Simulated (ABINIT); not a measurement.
MnAu, 2 atoms in the cell. The structure is tetragonal, space group P4/mmm (No. 123). The conventional cell has a = 3.189 Å, b = 3.189 Å, c = 3.310 Å, α = 90.00°, β = 90.00°, γ = 90.00°. Au (site symmetry 4/mmm) has 8 Mn at 2.80 Å and 4 Au at 3.19 Å as nearest neighbours. Mn (site symmetry 4/mmm) has 8 Au at 2.80 Å and 4 Mn at 3.19 Å as nearest neighbours. The cell comes from a database or a generator and needn't be the stable form of this composition.

* Program: ABINIT 10.8.3 (patched build)
* Task: optical spectrum
* Functional: PBEsol
* Potentials or basis: PseudoDojo NC SR PBEsol v0.4.1 standard
* Cutoff: 1143 eV
* k mesh: 12 × 12 × 12, shifted
* Occupations: methfessel-paxton, width 0.1 eV
* Spin: collinear spin, ferromagnetic start
* Starting moments: [0.0, 4.0] μB
* Bands in the sums: 23
* Broadening (eV): 0.15
* Scissor shift (eV): 0
* Tensor components: [11, 33]

Potentials or basis: PseudoDojo NC SR PBEsol v0.4.1 standard.

Command:

```sh
$ mpirun --bind-to none -np 4 abinit run.abi > log 2>&1
$ optic optic.abi > optic.log 2>&1
```

Hardware: 4 MPI ranks on Arm Neoverse V1, on a shared host.

Question: How long does it take, and how much memory?

Answer: Wall time 8.2 min on 4 MPI ranks on Arm Neoverse V1 (shared host), peak memory 6.4 GiB a rank. Counts: scf iterations 16, mpi ranks 4, k points 126, bands 22, plane waves 2969.
